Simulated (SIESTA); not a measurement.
Crystal: HgSe.

```
CELL_PARAMETERS angstrom
0.00000 2.90461 2.90461
2.90461 0.00000 2.90461
2.90461 2.90461 0.00000
ATOMIC_POSITIONS crystal
Hg 0.00000 0.00000 0.00000
Se 0.50000 0.50000 0.50000
```

Measurements of this composition are mostly on another form, of space group No. 216.

Base run:

- Program: SIESTA 5.4.2
- Functional: PBE
- Potentials or basis: PseudoDojo 0.4 standard (PBE files, fully relativistic)
- Basis: DZP (energy shift 0.003 Ry; two zetas on semicore shells)
- Grid cutoff: 800 Ry
- Energy shift: 0.003 Ry
- k mesh: 8 × 8 × 8
- Occupations: fermi-dirac, width 0.05 eV
- Spin: non-collinear spin, zero start, spin-orbit coupling
- Starting moments: [[0.0, 0.0, 0.0], [0.0, 0.0, 0.0]] μB

Its results: band gap on the k mesh none (metal or under the smearing width); pressure -2.4 GPa.

Question: The run is repeated on the same cell with these changes: potentials or basis from PseudoDojo 0.4 standard (PBE files, fully relativistic) to PseudoDojo 0.4 standard (PBE files); spin from non-collinear spin, zero start, spin-orbit coupling to no spin polarisation. What comes out?

Answer: Band gap on the k mesh none (metal or under the smearing width); pressure -1.0 GPa.

Caveats: short orbitals over semicore shells can move pressures by several GPa; the valence orbitals were made in a potential fitted to the semicore shell under them, which widens gaps by tenths of an eV or more; the basis of atomic orbitals isn't converged, which shifts pressures, moduli and gaps; spin-orbit coupling is left out, which moves the levels of the heavy elements (some runs).

Wall times with 2 atoms in the input: PBE band structure, 32 s; PBE band structure with spin-orbit coupling, 89 s. They ran on one thread of Arm Neoverse V1. The times give a sense of scale, and aren't a controlled comparison. The hosts were shared, so the times are rough.
